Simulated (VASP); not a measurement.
# TiS3 (P2_1/m) in VASP: settings compared

One crystal, TiS3, is run at these levels: PBEsol, BLYP+D3; tasks: relaxation of cell and atoms.

Everything below comes from runs of VASP 6.6.1. Logs are shortened: lines on timing, memory, paths and dates and some standing lists are left out, and cuts for length are marked.

## (1) The crystal as given

It takes space group P2_1/m (No. 11, monoclinic). Conventional cell: a = 4.948 Å, b = 3.379 Å, c = 8.748 Å, α = 90.00°, β = 97.62°, γ = 90.00°. Ti (site symmetry m) has 8 S at 2.44 to 2.64 Å as nearest neighbours. Around S (site symmetry m) lie 1 S at 2.12 Å. Around S (site symmetry m) lie 4 Ti at 2.44 to 2.64 Å. Around S (site symmetry m) lie 1 S at 2.12 Å.

## (2) Relaxation of cell and atoms, PBEsol, target pressure 5 GPa, at which the enthalpy is minimised

File INCAR:

```
SYSTEM = TiS3
PREC = Accurate
ENCUT = 600
EDIFF = 1E-6
ISMEAR = -1
SIGMA = 0.05
LREAL = .FALSE.
LASPH = .TRUE.
NELM = 80
ALGO = Normal
ISIF = 3
LWAVE = .FALSE.
LCHARG = .FALSE.
GGA = PS
IBRION = 2
NSW = 60
EDIFFG = -0.01
PSTRESS = 50
```

File KPOINTS:

```
regular mesh
0
G
  5 6 3
  0 0 0
```

File POSCAR:

```
TiS3
1.0
    4.9476000000      0.0000000000      0.0000000000
    0.0000000000      3.3787000000      0.0000000000
   -1.1595383790      0.0000000000      8.6707107643
Ti S
2 6
Direct
    0.7128000000      0.7500000000      0.8490000000
    0.2872000000      0.2500000000      0.1510000000
    0.1117000000      0.7500000000      0.3270000000
    0.8883000000      0.2500000000      0.6730000000
    0.2399000000      0.7500000000      0.9486000000
    0.7601000000      0.2500000000      0.0514000000
    0.5386000000      0.7500000000      0.3236000000
    0.4614000000      0.2500000000      0.6764000000
```

Potentials or basis: VASP PAW PBE potentials, release 64 (Ti_sv, S).

On the command line:

```sh
$ cat potpaw_PBE.64/Ti_sv/POTCAR potpaw_PBE.64/S/POTCAR > POTCAR
$ mpirun -np 1 vasp_std > vasp.out
```

OUTCAR:

```text
SYSTEM = TiS3
   PREC = Accurate
   ENCUT = 600
   EDIFF = 1E-6
   ISMEAR = -1
   LREAL = .FALSE.
   LASPH = .TRUE.
   NELM = 80
   ISIF = 3
   GGA = PS
   IBRION = 2
   NSW = 60
   EDIFFG = -0.01
   PSTRESS = 50

 ion  position               nearest neighbor table
   1  0.713  0.750  0.849-   6 2.44   6 2.44   8 2.49   8 2.49   4 2.52   4 2.52   5 2.60   5 2.64

   2  0.287  0.250  0.151-   5 2.44   5 2.44   7 2.49   7 2.49   3 2.52   3 2.52   6 2.60   6 2.64

   3  0.112  0.750  0.327-   7 2.12   2 2.52   2 2.52
   4  0.888  0.250  0.673-   8 2.12   1 2.52   1 2.52
   5  0.240  0.750  0.949-   2 2.44   2 2.44   1 2.60   1 2.64
   6  0.760  0.250  0.051-   1 2.44   1 2.44   2 2.60   2 2.64
   7  0.539  0.750  0.324-   3 2.12   2 2.49   2 2.49
   8  0.461  0.250  0.676-   4 2.12   1 2.49   1 2.49

  LATTYP: Found a simple monoclinic cell.
 ALAT       =     4.9476000000
 B/A-ratio  =     0.6828967580
 C/A-ratio  =     1.7681097906
 COS(beta)  =    -0.1325504840

  Lattice vectors:

 A1 = (   4.9476000000,   0.0000000000,   0.0000000000)
 A2 = (   0.0000000000,   3.3787000000,   0.0000000000)
 A3 = (  -1.1595383790,   0.0000000000,   8.6707107643)

Analysis of symmetry for initial positions (statically):
=====================================================================
 Subroutine PRICEL returns:
 Original cell was already a primitive cell.

 Routine SETGRP: Setting up the symmetry group for a
 simple monoclinic supercell.

 Subroutine GETGRP returns: Found  4 space group operations
 (whereof  2 operations were pure point group operations)
 out of a pool of  4 trial point group operations.

The static configuration has the point symmetry S_2 .
 The point group associated with its full space group is C_2h.

Analysis of symmetry for dynamics (positions and initial velocities):
=====================================================================
 Subroutine PRICEL returns:
 Original cell was already a primitive cell.

 Routine SETGRP: Setting up the symmetry group for a
 simple monoclinic supercell.

 Subroutine GETGRP returns: Found  4 space group operations
 (whereof  2 operations were pure point group operations)
 out of a pool of  4 trial point group operations.

The dynamic configuration has the point symmetry S_2 .
 The point group associated with its full space group is C_2h.

 Subroutine INISYM returns: Found  4 space group operations
 (whereof  2 operations are pure point group operations),
 and found     1 'primitive' translations

----------------------------------------------------------------------------------------

                                     Primitive cell

  volume of cell :     144.9436

  direct lattice vectors                    reciprocal lattice vectors
     4.947600000  0.000000000  0.000000000     0.202118199  0.000000000  0.027029365
     0.000000000  3.378700000  0.000000000     0.000000000  0.295971823  0.000000000
    -1.159538379  0.000000000  8.670710764     0.000000000  0.000000000  0.115330799

  length of vectors
     4.947600000  3.378700000  8.747900000     0.203917515  0.295971823  0.115330799

  position of ions in fractional coordinates (direct lattice)
     0.712800000  0.750000000  0.849000000
     0.287200000  0.250000000  0.151000000
     0.111700000  0.750000000  0.327000000
     0.888300000  0.250000000  0.673000000
     0.239900000  0.750000000  0.948600000
     0.760100000  0.250000000  0.051400000
     0.538600000  0.750000000  0.323600000
     0.461400000  0.250000000  0.676400000

  ion indices of the primitive-cell ions
   primitive index   ion index
                 1           1
                 2           2
                 3           3
                 4           4
                 5           5
                 6           6
                 7           7
                 8           8

----------------------------------------------------------------------------------------

 KPOINTS: regular mesh

Automatic generation of k-mesh.
 Grid dimensions read from file:
 generate k-points for:    5    6    3

 Generating k-lattice:

  Cartesian coordinates                     Fractional coordinates (reciprocal lattice)
     0.040423640  0.000000000  0.005405873     0.200000000  0.000000000 -0.000000000
     0.000000000  0.049328637  0.000000000     0.000000000  0.166666667  0.000000000
     0.000000000  0.000000000  0.038443600     0.000000000  0.000000000  0.333333333

  Length of vectors
     0.040783503  0.049328637  0.038443600

  Shift w.r.t. Gamma in fractional coordinates (k-lattice)
     0.000000000  0.000000000  0.000000000

 Subroutine IBZKPT returns following result:
 ===========================================

 Found     32 irreducible k-points:

 Following reciprocal coordinates:
            Coordinates               Weight
  0.000000  0.000000  0.000000      1.000000
  0.200000  0.000000 -0.000000      2.000000
  0.400000  0.000000  0.000000      2.000000
  0.000000  0.166667  0.000000      2.000000
  0.200000  0.166667 -0.000000      4.000000
  0.400000  0.166667  0.000000      4.000000
[... 16 lines left out ...]
  0.000000  0.333333  0.333333      4.000000
  0.200000  0.333333  0.333333      4.000000
 [... further k-points ...]
   k-points           NKPTS =     32   k-points in BZ     NKDIM =     32   number of bands    NBANDS=     36
   number of dos      NEDOS =    301   number of ions     NIONS =      8
   total plane-waves  NPLWV =  78400
   dimension x,y,z NGX =    40 NGY =   28 NGZ =   70
   dimension x,y,z NGXF=    80 NGYF=   56 NGZF=  140
   ions per type =               2   6
   NGX,Y,Z   is equivalent  to a cutoff of  13.44, 13.78, 13.30 a.u.
   NGXF,Y,Z  is equivalent  to a cutoff of  26.88, 27.55, 26.61 a.u.
 SYSTEM =  TiS3
   PREC   = accura    normal or accurate (medium, high low for compatibility)
   ISTART =      0    job   : 0-new  1-cont  2-samecut
   ICHARG =      2    charge: 1-file 2-atom 10-const
   ISPIN  =      1    spin polarized calculation?
   LNONCOLLINEAR =      F non collinear calculations
   LSORBIT =      F    spin-orbit coupling
   LASPH  =      T    aspherical Exc in radial PAW
   ENCUT  =  600.0 eV  44.10 Ry    6.64 a.u.   9.88  6.75 17.47*2*pi/ulx,y,z
   NELM   =     80;   NELMIN=  2; NELMDL= -5     # of ELM steps
   EDIFF  = 0.1E-05   stopping-criterion for ELM
   LREAL  =      F    real-space projection
   EDIFFG = -.1E-01   stopping-criterion for IOM
   NSW    =     60    number of steps for IOM
   IBRION =      2    ionic relax: 0-MD 1-quasi-New 2-CG
   NFREE  =      1    steps in history (QN), initial steepest desc. (CG)
   ISIF   =      3    stress and relaxation
   ISYM   =      2    0-nonsym 1-usesym 2-fastsym
   POTIM  = 0.5000    time-step for ionic-motion
   TEBEG  =    0.0;   TEEND  =   0.0 temperature during run
   PSTRESS=   50.0 pullay stress
   NELECT =      60.0000    total number of electrons
   NUPDOWN=      -1.0000    fix difference up-down
   EMIN   =  10.00;   EMAX   =-10.00  energy-range for DOS
   EFERMI =   0.00;   METHOD = LEGACY
   ISMEAR =    -1;   SIGMA  =   0.05  broadening in eV -4-tet -1-fermi 0-gaus
   EFERMI_NEDOS =   21; number of points for ismear=-14 and -15
   IALGO  =     38    algorithm
   IMIX   =      4    mixing-type and parameters
     AMIX     =   0.40;   BMIX     =  1.00
     AMIX_MAG =   1.60;   BMIX_MAG =  1.00
  volume/ion in A,a.u.               =      18.12       122.27
  Fermi-wavevector in a.u.,A,eV,Ry     =   1.220091  2.305638 20.253938  1.488622
  Thomas-Fermi vector in A             =   2.355321
   LORBIT       =      0    0 simple, 1 ext, 2 COOP (PROOUT), +10 PAW based schemes
   GGA     = PS    functional components
   LHFCALC =     F    Hartree Fock is set to
   AEXX    =    0.0000 exact exchange contribution
   IVDW    =     0    specifies the selected vdW correction
   LEPSILON=     F    determine dielectric tensor
   LRPA    =     F    only Hartree local field effects (RPA)
 conjugate gradient relaxation of ions
 non-spin polarized calculation
  energy-cutoff  :      600.00
  volume of cell :      144.94
 maximum number of plane-waves:      4861
   NGX = 19   NGY = 13   NGZ = 35

--------------------------------------- Ionic step        1  -------------------------------------------

 number of electron      60.0000004 magnetization

 Free energy of the ion-electron system (eV)
  ---------------------------------------------------
  ext. energy  EPLUGINS =         0.00000000
  ---------------------------------------------------
  free energy    TOTEN  =       -51.35654766 eV

  energy without entropy =      -51.35413297  energy(sigma->0) =      -51.35534031

------------------------ aborting loop because EDIFF is reached ----------------------------------------

  FORCE on cell =-STRESS in cart. coord.  units (eV):
  Direction    XX          YY          ZZ          XY          YZ          ZX
  --------------------------------------------------------------------------------------
  -------------------------------------------------------------------------------------
  Total       -5.5619817     -1.1804451     -0.7937716      0.0000000      0.0000000      0.4431865
  in kB      -61.4810426    -13.0484065     -8.7741941      0.0000000      0.0000000      4.8988962
  external PRESSURE =     -77.7678810 kB  Pullay stress =      50.0000000 kB
[... 111 lines left out ...]
  FREE ENERGIE OF THE ION-ELECTRON SYSTEM (eV)
  ---------------------------------------------------
  free  energy   TOTEN  =       -51.3979191286 eV

  energy  without entropy=      -51.3933457945  energy(sigma->0) =      -51.39563246

  enthalpy is  TOTEN    =       -47.1027824353 eV   P V=        4.2951366933

[... ionic steps 4 to 39 ...]

--------------------------------------- Ionic step       40  -------------------------------------------

 number of electron      59.9999999 magnetization

------------------------ aborting loop because EDIFF is reached ----------------------------------------

  FORCE on cell =-STRESS in cart. coord.  units (eV):
  Direction    XX          YY          ZZ          XY          YZ          ZX
  --------------------------------------------------------------------------------------
  -------------------------------------------------------------------------------------
  Total        4.0601372      4.0568776      4.1114615      0.0000000      0.0000000     -0.0131025
  in kB       49.7090917     49.6691839     50.3374655      0.0000000      0.0000000     -0.1604170
  external PRESSURE =      -0.0947530 kB  Pullay stress =      50.0000000 kB
[... 73 lines left out ...]
  enthalpy is  TOTEN    =       -47.2059939648 eV   P V=        4.0820274524

--------------------------------------- Ionic step       42  -------------------------------------------

 number of electron      59.9999998 magnetization

 Free energy of the ion-electron system (eV)
  ---------------------------------------------------
  ext. energy  EPLUGINS =         0.00000000
  ---------------------------------------------------
  free energy    TOTEN  =       -51.28738609 eV

  energy without entropy =      -51.28074972  energy(sigma->0) =      -51.28406791

 E-fermi :   7.3722     XC(G=0): -11.0368

 val. band max:        7.3474495440   @ k =   0.2000   0.0000  -0.0000
 cond. band min:       7.3924361097   @ k =   0.0000   0.0000   0.0000
 fundamental gap:      0.0449865657
 Fermi energy:         7.3722439400

 k-point     1 :       0.0000    0.0000    0.0000
  band No.  band energies     occupation
      1     -49.5293      2.00000
      2     -49.5274      2.00000
      3     -26.0191      2.00000
      4     -25.9971      2.00000
      5     -25.9420      2.00000
      6     -25.9371      2.00000
[... 925 lines left out ...]
     35       9.6958      0.00000
     36       9.9613      0.00000

 [... further k-points ...]

------------------------ aborting loop because EDIFF is reached ----------------------------------------

  FORCE on cell =-STRESS in cart. coord.  units (eV):
  Direction    XX          YY          ZZ          XY          YZ          ZX
  --------------------------------------------------------------------------------------
  -------------------------------------------------------------------------------------
  Total        4.0881695      4.1099760      4.0976780      0.0000000      0.0000000     -0.0030809
  in kB       50.0832958     50.3504428     50.1997822      0.0000000      0.0000000     -0.0377438
  external PRESSURE =       0.2111736 kB  Pullay stress =      50.0000000 kB
[... 23 lines left out ...]
  FREE ENERGIE OF THE ION-ELECTRON SYSTEM (eV)
  ---------------------------------------------------
  free  energy   TOTEN  =       -51.2873860900 eV

  energy  without entropy=      -51.2807497203  energy(sigma->0) =      -51.28406791

  enthalpy is  TOTEN    =       -47.2060157796 eV   P V=        4.0813703104

 reached required accuracy - stopping structural energy minimisation
```

Run time: 38 min. Hardware: 1 thread of Intel Xeon 6975P-C (Granite Rapids), shared host; peak memory 0.4 GiB.

Results:

```
Free energy                                            : -51.2874 eV
Relaxed volume                                         : 16.35 Å³/atom
Relaxed cell                                           : a = 4.767 Å, b = 3.311 Å, c = 8.354 Å, α = 90.00°, β = 97.35°, γ = 90.00°
Space group after relaxing (to 0.05 Å)                 : P2_1/m (No. 11)
Energy change on relaxing (the enthalpy is what falls) : +8.6 meV/atom
Ionic steps                                            : 42
Pressure after relaxing                                : 5.0 GPa
Largest force after relaxing                           : 0.007 eV/Å
Band gap on the k mesh                                 : none (metal or under the smearing width)
```

Forces in eV/Å, atoms in the order of the input:
```
Ti  -0.001  0.000  0.003
Ti   0.001  0.000 -0.003
S    0.001  0.000 -0.003
S   -0.001  0.000  0.003
S    0.001  0.000  0.007
S   -0.001  0.000 -0.007
S    0.004  0.000 -0.004
S   -0.004  0.000  0.004
```

The path:
```csv
step,energy change (eV),largest force (eV/Å),pressure (GPa),volume (Å³)
1,0.0000,1.2071,-2.78,144.94
3,-0.0414,0.3983,4.12,137.63
5,-0.0107,0.2473,4.79,135.64
7,0.0310,0.2781,5.18,133.48
9,0.0356,0.2196,4.50,132.71
11,0.0624,0.1856,4.79,131.35
13,0.0759,0.0789,5.22,130.74
15,0.0658,0.0530,5.01,130.99
17,0.0606,0.0749,5.00,131.13
19,0.0544,0.0386,4.76,131.32
21,0.0640,0.0328,5.07,130.99
23,0.0634,0.0407,5.05,130.99
25,0.0608,0.0317,4.89,131.07
27,0.0660,0.0159,5.03,130.89
29,0.0649,0.0181,5.02,130.93
31,0.0630,0.0131,4.97,130.99
33,0.0660,0.0205,5.05,130.89
35,0.0652,0.0148,5.02,130.91
37,0.0654,0.0129,5.00,130.91
39,0.0655,0.0156,4.98,130.90
41,0.0685,0.0107,5.00,130.80
42,0.0692,0.0073,5.02,130.78
```

Final structure:
```xyz
8
Lattice="4.7674 0.0000 0.0140 0.0000 3.3111 0.0000 -1.0928 0.0000 8.2818" Properties=species:S:1:pos:R:3 pbc="T T T"
Ti    2.4880    2.4833    6.9591
Ti    1.1865    0.8278    1.3368
S     0.2008    2.4833    2.8526
S     3.4737    0.8278    5.4433
S     0.0958    2.4833    7.8377
S     3.5788    0.8278    0.4582
S     2.2464    2.4833    2.7547
S     1.4281    0.8278    5.5411
```

Levels at points of the mesh, in eV from the Fermi level:
| k point | band 27 | band 28 | band 29 | band 30 | band 31 | band 32 | band 33 | band 34 |
| --- | --- | --- | --- | --- | --- | --- | --- | --- |
| (0.00, 0.00, 0.00) | -0.79 | -0.65 | -0.27 | 0.02 | 0.11 | 0.43 | 2.25 | 2.49 |
| (0.00, 0.50, 0.00) | -2.36 | -2.36 | -1.52 | -1.52 | 1.78 | 1.78 | 1.99 | 1.99 |

Caveat: the cell is relaxed towards a set pressure, so the enthalpy falls and the energy may rise; the PAW data sets were made with another functional, which shifts forces and pressure a little; this functional lacks dispersion, which binds the layers, so the pressure and a relaxed spacing across them are unreliable.

(Continued in part 2 of 2.)
